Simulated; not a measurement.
Input and command of a plane-wave DFT calculation:

```yaml
crystal:
  lattice:
    - [1.4925009028, 0.861695798, 6.17]
    - [-1.4925009028, 0.861695798, 6.17]
    - [0.0, -1.723391596, 6.17]
  atoms:
    - { symbol: Cr, position: [0.5, 0.5, 0.5], spin: 3.0 }
    - { symbol: Ag, position: [0.0, 0.0, 0.0] }
    - { symbol: O, position: [0.1119, 0.1119, 0.1119] }
    - { symbol: O, position: [0.8881, 0.8881, 0.8881] }
basis:
  ecutwfc: 420
kpoints:
  mp_grid: { grid: [12, 12, 12] }
hamiltonian:
  xc: pbe
  hubbard: { sites: [{ species: Cr, l: d, u_eff: 3.7 }] }
scf:
  occupations: { method: gaussian, width: 0.02 }
output:
  forces: true
  stress: true
  eigenvalues: true
  populations: true
magnetization:
  spin_polarized: true
```

```bash
dft run input.yaml --threads 1 --pin off --max-ram 2560MiB --backend cpu --events-out ev --progress --plain --runs-dir out
```

Processor: Arm Neoverse V2, 1 thread, on a host shared with other jobs.

**Question.** Estimate time, memory and problem size.

**Answer.** About 53 s on 1 thread of Arm Neoverse V2 (shared host), peak memory 0.78 GiB. It solves 29 bands at 189 k points (the mesh reduced by the symmetry that the task leaves, which can be less than the crystal's) with about 915 plane waves, in 17 SCF iterations.
